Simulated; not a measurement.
Molecular dynamics on a 2×2×1 supercell (16 atoms) of MgTe (P6_3mc), relaxed with r2SCAN. Forces come from r2SCAN: a Langevin thermostat at fixed volume, 200 K, steps of 1 fs. Computed, non-magnetic; the trajectory is short and the cell small, so nothing here is a converged average.

```yaml
crystal:
  lattice:
    - [9.1550208975, 1.0e-10, 0.0]
    - [-4.5775104488, 7.9284806694, 0.0]
    - [0.0, 0.0, 7.4555751524]
  atoms:
    - { symbol: Mg, position: [0.1666666667, 0.3333333333, 0.004397734] }
    - { symbol: Mg, position: [0.3333333333, 0.1666666667, 0.504397734] }
    - { symbol: Te, position: [0.1666666667, 0.3333333333, 0.380602266] }
    - { symbol: Te, position: [0.3333333333, 0.1666666667, 0.880602266] }
    - { symbol: Mg, position: [0.1666666667, 0.8333333333, 0.004397734] }
    - { symbol: Mg, position: [0.3333333333, 0.6666666667, 0.504397734] }
    - { symbol: Te, position: [0.1666666667, 0.8333333333, 0.380602266] }
    - { symbol: Te, position: [0.3333333333, 0.6666666667, 0.880602266] }
    - { symbol: Mg, position: [0.6666666667, 0.3333333333, 0.004397734] }
    - { symbol: Mg, position: [0.8333333333, 0.1666666667, 0.504397734] }
    - { symbol: Te, position: [0.6666666667, 0.3333333333, 0.380602266] }
    - { symbol: Te, position: [0.8333333333, 0.1666666667, 0.880602266] }
    - { symbol: Mg, position: [0.6666666667, 0.8333333333, 0.004397734] }
    - { symbol: Mg, position: [0.8333333333, 0.6666666667, 0.504397734] }
    - { symbol: Te, position: [0.6666666667, 0.8333333333, 0.380602266] }
    - { symbol: Te, position: [0.8333333333, 0.6666666667, 0.880602266] }
kpoints:
  mp_grid: { grid: [3, 3, 2] }
hamiltonian:
  xc: r2scan
scf:
  occupations: { method: fermi_dirac, width: 0.02 }
md:
  ensemble: nvt_langevin
  temperature: 200
  timestep: 1.0
  n_steps: 20
  initial_velocities: maxwell_boltzmann
  seed: 8202
```

Run as `dft run input.yaml --threads 4 --pin off --max-ram 3686MiB --backend cpu --events-out ev --progress --plain --runs-dir out`. It ended after 7.6 min on 4 threads of Arm Neoverse V1, with other jobs on the host; peak host memory 3.2 GiB.

| step | t (fs) | T (K) | free energy F from step 0 (meV/atom) | kinetic energy (meV/atom) | largest force (eV/Å) |
| --- | --- | --- | --- | --- | --- |
| 0 | 0 | 188 | 0.0 | 24.2 | 0.00 |
| 1 | 1 | 187 | 0.0 | 24.2 | 0.03 |
| 2 | 2 | 201 | 0.1 | 26.0 | 0.06 |
| 3 | 3 | 207 | 0.2 | 26.8 | 0.09 |
| 4 | 4 | 192 | 0.4 | 24.9 | 0.12 |
| 5 | 5 | 183 | 0.6 | 23.7 | 0.15 |
| 6 | 6 | 177 | 0.9 | 22.8 | 0.18 |
| 7 | 7 | 179 | 1.2 | 23.2 | 0.21 |
| 8 | 8 | 195 | 1.5 | 25.2 | 0.24 |
| 9 | 9 | 196 | 1.9 | 25.4 | 0.27 |
| 10 | 10 | 189 | 2.3 | 24.4 | 0.30 |
| 11 | 11 | 204 | 2.8 | 26.4 | 0.32 |
| 12 | 12 | 196 | 3.3 | 25.3 | 0.35 |

The temperature starts at 188 K, is lowest at step 6 (177 K, 6 fs) and ends at 196 K. By the last step the atoms have moved 0.03 Å in the root mean square, the drift of the whole cell taken out, 0.05 Å at most. The job's limit cut the run after 12 of 20 steps.

Positions (Å) and forces (eV/Å) at step 12:
```
Mg   0.000   2.597   0.033    -0.037   0.203   0.015
Mg   2.339   1.324   3.753    -0.265   0.041   0.037
Te  -0.023   2.633   2.835     0.166  -0.035   0.044
Te   2.270   1.331   6.561     0.220  -0.144   0.040
Mg  -2.306   6.580   0.070     0.166   0.173  -0.165
Mg   0.013   5.275   3.775    -0.036  -0.009  -0.099
Te  -2.274   6.621   2.838    -0.039  -0.114   0.147
Te  -0.007   5.274   6.551     0.050   0.004   0.177
Mg   4.598   2.637   0.075    -0.199   0.005  -0.179
Mg   6.869   1.284   3.763    -0.010   0.093   0.022
Te   4.587   2.638   2.835     0.108   0.109   0.161
Te   6.848   1.343   6.568     0.042  -0.249  -0.027
Mg   2.285   6.601   0.077    -0.037   0.033  -0.347
Mg   4.574   5.294   3.802     0.137  -0.043  -0.071
Te   2.312   6.591   2.813    -0.086  -0.034   0.284
Te   4.595   5.284   6.596    -0.181  -0.032  -0.039
```
